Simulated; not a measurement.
YbS:

```
CELL_PARAMETERS angstrom
0.00000 2.83850 2.83850
2.83850 0.00000 2.83850
2.83850 2.83850 0.00000
ATOMIC_POSITIONS crystal
Yb 0.50000 0.50000 0.50000
S 0.00000 0.00000 0.00000
```

Base run:

| Property | Result |
| --- | --- |
| Program | unnamed code |
| Functional | PBEsol |
| Potentials or basis | all-electron LAPW, scalar-relativistic |
| Cutoff | 230 eV (chosen from the basis error) |
| Basis error allowed | 0.001 eV/atom |
| k mesh | 8 × 8 × 8 |
| Occupations | fermi-dirac, width 0.05 eV |
| Spin | collinear spin, ferromagnetic start |
| Starting moments | [1.0, 0.0] μB |

Its results: pressure -6.3 GPa; net moment 0.00 μB per cell.

Q: The run is repeated on the same cell with these changes: functional from PBEsol to PBE; occupations from fermi-dirac, width 0.05 eV to gaussian, width 0.05 eV. What comes out?

A: Pressure -2.8 GPa; net moment 0.00 μB per cell.

Caveats: an open f shell can end in a state above the lowest; the starting moments weren't kept.

Wall time of the runs with 2 atoms in the input: PBE single point, 22 s; PBEsol band structure, 32 s. They ran on 2 threads of Arm Neoverse V1. Each time covers all that its run computed. The hosts were shared, and the program was a development build.
